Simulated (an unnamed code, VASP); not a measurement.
This is a calculation of NbH2 for VASP 6.6.1.

INCAR

```
SYSTEM = NbH2
PREC = Accurate
ENCUT = 520
EDIFF = 1E-7
ISMEAR = -1
SIGMA = 0.05
LREAL = .FALSE.
LASPH = .TRUE.
NELM = 100
ALGO = Normal
ISIF = 2
LWAVE = .FALSE.
LCHARG = .FALSE.
GGA = PE
NBANDS = 14
```

The input KPOINTS:

```
Automatic mesh
0
G
  10 10 10
  0 0 0
```

Contents of POSCAR:

```
NbH2
1.0
    0.0000000000      2.2349257070      2.2349257070
    2.2349257070      0.0000000000      2.2349257070
    2.2349257070      2.2349257070      0.0000000000
Nb H
1 2
Direct
    0.0000000000      0.0000000000      0.0000000000
    0.7500000000      0.7500000000      0.7500000000
    0.2500000000      0.2500000000      0.2500000000
```

Potentials or basis: VASP PAW PBE potentials, release 64 (Nb_sv, H).

Command:

```console
$ cat potpaw_PBE.64/Nb_sv/POTCAR potpaw_PBE.64/H/POTCAR > POTCAR
$ mpirun -np 1 vasp_std > vasp.out
```

Q: Translate it to the unnamed code. Potentials there: unnamed-code PAW.

A: As run (the cutoff follows the program's own potentials):

Contents of input.yaml:

```yaml
crystal:
  lattice:
    - [0.0, 2.234925707, 2.234925707]
    - [2.234925707, 0.0, 2.234925707]
    - [2.234925707, 2.234925707, 0.0]
  atoms:
    - { symbol: Nb, position: [0.0, 0.0, 0.0] }
    - { symbol: H, position: [0.75, 0.75, 0.75] }
    - { symbol: H, position: [0.25, 0.25, 0.25] }
hamiltonian:
  xc: pbe
  pseudopotentials: { kind: paw }
kpoints:
  mp_grid: { grid: [10, 10, 10] }
scf:
  occupations: { method: fermi_dirac, width: 0.05 }
output:
  forces: true
  stress: true
  eigenvalues: true
```

Potentials or basis: unnamed-code PAW.

Run with:

```bash
$ dft run input.yaml --threads 2 --pin off --max-ram 5120MiB --backend cpu --events-out ev --progress --plain --runs-dir out
```

Both were run:

|  | VASP | unnamed code | unnamed code less VASP |
| --- | --- | --- | --- |
| gap on the k mesh at the Fermi level (eV) | none | none | - |
| pressure (GPa) | 11.5 | 12.0 | +0.52 |

A gap of «none» marks a metal or a gap that the smearing closes.

Run times:

|  | VASP | unnamed code |
| --- | --- | --- |
| wall time | not given | 0.89 s |
| run on | 1 core | 2 threads |
| processor | AMD EPYC 7R43 (Zen 3) | Arm Neoverse N1 |
| launch command | `mpirun -np 1 vasp_std > vasp.out` | `dft run input.yaml --threads 2 --pin off --max-ram 5120MiB --backend cpu --events-out ev --progress --plain --runs-dir out` |

Each time is that of a single run on a shared host, so it is rough. A time includes anything else that the run computed. The unnamed code was a development build.
